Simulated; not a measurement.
The system is Cu.

```xyz
2
Lattice="1.2185 -3.9764 0.0000 1.2185 3.9764 0.0000 0.0000 0.0000 2.4755" Properties=species:S:1:pos:R:3 pbc="T T T"
Cu    1.2185   -2.9118    1.8566
Cu    1.2185    2.9118    0.6189
```

This isn't the form of Cu at room conditions, which is fcc.

Base run:

```yaml
Program: an electronic-structure code
Functional: PBE
Potentials_or_basis: all-electron LAPW, scalar-relativistic
Cutoff: 329 eV (chosen from the basis error)
Basis_error_allowed: 0.001 eV/atom
k_mesh: 11 × 11 × 11
Occupations: fermi-dirac, width 0.05 eV
Spin: no spin polarisation
```

Its results: pressure 6.6 GPa; largest force 0.048 eV/Å.

Q: After a change of settings the same cell gave: pressure 0.2 GPa; largest force 0.006 eV/Å. Which change was it?
A. functional from PBE to PBEsol
B. functional from PBE to LDA
C. functional from PBE to r2SCAN

A: C.

Time and hardware: 4 timed runs behind this (inputs of 2 atoms) needed 51 s to 2.4 min of wall time each, on one thread of various AMD EPYC, Arm Neoverse and Intel Xeon processors. The hosts were shared, and the program was a development build.
